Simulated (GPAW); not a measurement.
Runs of GPAW 26.7.0 on ScGe. The structure is orthorhombic, space group Cmcm (No. 63). Conventional cell: a = 4.010 Å, b = 10.102 Å, c = 3.775 Å, α = 90.00°, β = 90.00°, γ = 90.00°. Ge (site symmetry m2m) has 2 Ge at 2.61 Å and 5 Sc at 2.76 to 2.80 Å as nearest neighbours. Sc (site symmetry m2m) is surrounded by 7 Ge at 2.76 to 3.04 Å. The cell comes from a database or a generator and needn't be the stable form of this composition.

```tsv
task	level	potentials or basis	cell	k mesh	smearing	eigensolver	optimizer	fmax	max steps	convergence	gap on the mesh (eV)	pressure (GPa)	relaxed volume (Å³/atom)	largest force (eV/Å)
single point	LDA	the program's PAW data sets (release 1.2.1) made for this functional, pw	the cell as VASP's run set it	7 × 7 × 7	gaussian 0.02 eV	-	-	-	-	-	none	-5.6	-	(b)
relaxation of cell and atoms	BLYP	PAW data sets generated in the run's folder for this functional, pw	relaxed	5 × 5 × 5	fermi-dirac 0.05 eV	davidson	BFGS	0.02 eV/Å	60	density=1e-05 forces=0.0001	none	0.1	(a)	0.01
relaxation of cell and atoms	revPBE	the program's PAW data sets (release 1.2.1) made for this functional, pw	relaxed	5 × 5 × 5	fermi-dirac 0.05 eV	-	BFGS	0.02 eV/Å	60	density=1e-05 forces=0.0001	none	-0.1	19.69	0.02
relaxation of cell and atoms	RPBE	the program's PAW data sets (release 1.2.1) made for this functional, pw	relaxed	5 × 5 × 5	fermi-dirac 0.05 eV	-	BFGS	0.02 eV/Å	60	density=1e-05 forces=0.0001	none	-0.1	19.84	0.02
```

Alike in all rows: no spin polarisation; cutoff (eV) 600.

Fill in the values left out.

(a) 20.13; (b) 0.08.

Caveats: the real-space grid changes only in steps as the cell moves (some runs).

A k mesh can miss the band edges, and the runs leave out spin-orbit coupling on Ge.

A gap of «none» marks a metal or a gap under the smearing width.

Wall time of the runs with 4 atoms in the input: LDA single point, 2.3 min; revPBE cell relaxation, 5.7 min; RPBE cell relaxation, 5.8 min; BLYP cell relaxation, 11 min. They ran on one thread of Arm Neoverse V2. The times give a sense of scale, and aren't a controlled comparison. The hosts were shared with other jobs.
